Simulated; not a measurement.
Space group I4_1/amd:1 (No. 141). a = 4.253 Å, b = 4.253 Å, c = 8.029 Å, α = 90.00°, β = 90.00°, γ = 90.00°
| atom | site | symmetry | x | y | z |
| --- | --- | --- | --- | --- | --- |
| Mo | 8e | 2mm. | 0.0000 | 0.0000 | 0.2607 |
| N | 4a | -4m2 | 0.0000 | 0.0000 | 0.0000 |

Equation of state of this Mo2N structure (not necessarily the ground state), with shape and atoms relaxed at each volume where symmetry leaves them free. It has no gap at any of these volumes. Computed with an electronic-structure code, DFT PBE, scalar-relativistic, plane waves, PAW.

Plane waves to 420 eV, a k mesh through Γ of 12×12×12 on the computed 6-atom cell and Gaussian smearing (0.10 eV); no spin polarisation.

```json
{"V (Å³/atom)": "10.653", "E − E(largest V) (meV/atom)": "109.16", "P (GPa)": "49.83"}
{"V (Å³/atom)": "11.016", "E − E(largest V) (meV/atom)": "14.61", "P (GPa)": "34.12"}
{"V (Å³/atom)": "11.379", "E − E(largest V) (meV/atom)": "-47.12", "P (GPa)": "20.82"}
{"V (Å³/atom)": "11.742", "E − E(largest V) (meV/atom)": "-81.08", "P (GPa)": "9.55"}
{"V (Å³/atom)": "12.106", "E − E(largest V) (meV/atom)": "-91.54", "P (GPa)": "0.00"}
{"V (Å³/atom)": "12.469", "E − E(largest V) (meV/atom)": "-82.11", "P (GPa)": "-8.04"}
{"V (Å³/atom)": "12.832", "E − E(largest V) (meV/atom)": "-55.99", "P (GPa)": "-14.77"}
{"V (Å³/atom)": "13.316", "E − E(largest V) (meV/atom)": "0.00", "P (GPa)": "-21.93"}
```

Fit a third-order Birch–Murnaghan equation to E(V).

V0 = 12.11 Å³/atom, B0 = 290 GPa, B0' = 4.7.

Wall-clock times with 6 atoms in the input, where recorded: PBE fixed-volume relaxation (7 runs), 1.9 to 2.3 min each; PBE cell relaxation, 4.3 min. They ran on one thread of Arm Neoverse V1. Launch command: `dft run input.yaml --threads 1 --pin off --max-ram 2560MiB --backend cpu --events-out ev --progress --plain --runs-dir out`. The times give a sense of scale, and aren't a controlled comparison. The hosts were shared, and the program was a development build.
